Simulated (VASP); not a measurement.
Wanted: the native input for a VASP 6.6.1 run.

```yaml
Task: single point
Functional: PBEsol
Potentials_or_basis: VASP PAW PBE potentials, release 64 (Pt, Cu)
Cutoff: 520 eV
k_mesh: 11 × 11 × 11
Occupations: fermi-dirac, width 0.05 eV
Spin: no spin polarisation
Ladder: free
Further_INCAR_settings: ALGO = Normal; EDIFF = 1e-07; NBANDS = 18
```

The structure of CuPt lies in POSCAR:

```
CuPt
1.0
    1.3622969706      0.7865225227      4.2444549900
   -1.3622969706      0.7865225227      4.2444549900
    0.0000000000     -1.5730450454      4.2444549900
Pt Cu
1 1
Direct
    0.5000000000      0.5000000000      0.5000000000
    0.0000000000      0.0000000000      0.0000000000
```

The cell comes from a database or a generator and needn't be the stable form of this composition.

One way to write it, as run:

INCAR

```
SYSTEM = CuPt
PREC = Accurate
ENCUT = 520
EDIFF = 1E-7
ISMEAR = -1
SIGMA = 0.05
LREAL = .FALSE.
LASPH = .TRUE.
NELM = 100
ALGO = Normal
ISIF = 2
LWAVE = .FALSE.
LCHARG = .FALSE.
GGA = PS
NBANDS = 18
```

KPOINTS

```
Automatic mesh
0
G
  11 11 11
  0 0 0
```

Potentials or basis: VASP PAW PBE potentials, release 64 (Pt, Cu).

Command:

```sh
$ cat potpaw_PBE.64/Pt/POTCAR potpaw_PBE.64/Cu/POTCAR > POTCAR
$ mpirun -np 1 vasp_std > vasp.out
```

Results of the run:

```json
{
  "Pressure": "-3.8 GPa",
  "Band gap on the k mesh": "none (metal or under the smearing width)"
}
```

Caveat: the PAW data sets were made with another functional, which shifts forces and pressure a little.

Run time: 100 s on 1 thread of Intel(R) Xeon(R) Platinum 8488C (Sapphire Rapids), with other jobs on the host, peak memory 0.26 GiB.
